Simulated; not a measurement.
**CaC2 (C2/m): zone-centre phonons and dielectric response**

Perturbation theory with PBEsol in a plane-wave code on the PBEsol cell, ground state and force constants on a 6×6×4 mesh. (Simulation; spin polarisation is off.)

It is monoclinic, C2/m (No. 12); conventional cell a = 7.067 Å, b = 3.777 Å, c = 7.348 Å, β = 106.9°, 15.64 Å³ an atom. Around Ca lie 9 C at 2.54–2.89 Å; around C lie 1 C at 1.26 Å and 4 Ca at 2.57–2.73 Å; around C lie 1 C at 1.26 Å and 5 Ca at 2.54–2.89 Å.

```
Ca C
1.0
     3.53368   -1.88843    0.00094
     3.53368    1.88843    0.00094
    -2.13504    0.00000    7.03134
Ca C
2 4
Cartesian
  4.0403 0.0000 5.2989
  0.8921 0.0000 1.7343
  -0.6403 0.0000 3.9761
  5.5726 0.0000 3.0572
  3.0606 0.0000 0.4156
  1.8717 0.0000 6.6177
```

Optical modes without the longitudinal term:
```tsv
ω (cm⁻¹)	degeneracy	IR intensity, summed over the level ((D/Å)²/amu)
92	1	0.00
170	1	0.00
201	1	0.00
238	1	3.54
243	1	0.00
245	1	1.75
255	1	16.95
267	1	0.00
267	1	12.56
303	1	13.46
306	1	0.00
326	1	0.31
342	1	0.00
1875	1	0.00
1886	1	0.00
```

The zone-centre optical frequencies run from 92 to 1886 cm⁻¹, none imaginary (the rest of the zone wasn't tested). The long-range field leaves the highest mode where it is. Of the real levels 6 are infrared active, the strongest at 255 cm⁻¹.

The electronic dielectric tensor ε∞ is a tensor with principal values 3.70, 4.21, 4.35. With the ions relaxed, ε⁰ is a tensor with principal values 8.4, 9.1, 10.1. Born charges, averaged over directions: Ca +2.29, C -1.16 to -1.13 e.

For comparison, on the r2SCAN cell the mean ε∞ is 3.67 with r2SCAN (ground state on 6×6×4; least gap 2.62 eV in its run on 8×8×4 and the special points), 3.88 with PBE (ground state on 6×6×4; least gap 2.26 eV in its run on 8×8×4 and the special points).

Cost: 8 timed runs behind this needed 6.8 s to 2.5 min of wall time each (median 36 s), on 4 threads of Intel Xeon Platinum 8259CL (Skylake/Cascade Lake). Among them: PBE band structure (6 atoms), 6.8 s; r2SCAN single point (6 atoms), 8.9 s; PBE relaxation (6 atoms), 19 s; PBEsol relaxation (6 atoms), 31 s; r2SCAN relaxation (6 atoms), 41 s; PBEsol phonon run, 99 s. This isn't a like-for-like benchmark. The hosts were shared, so the times are rough. The program was a development build.
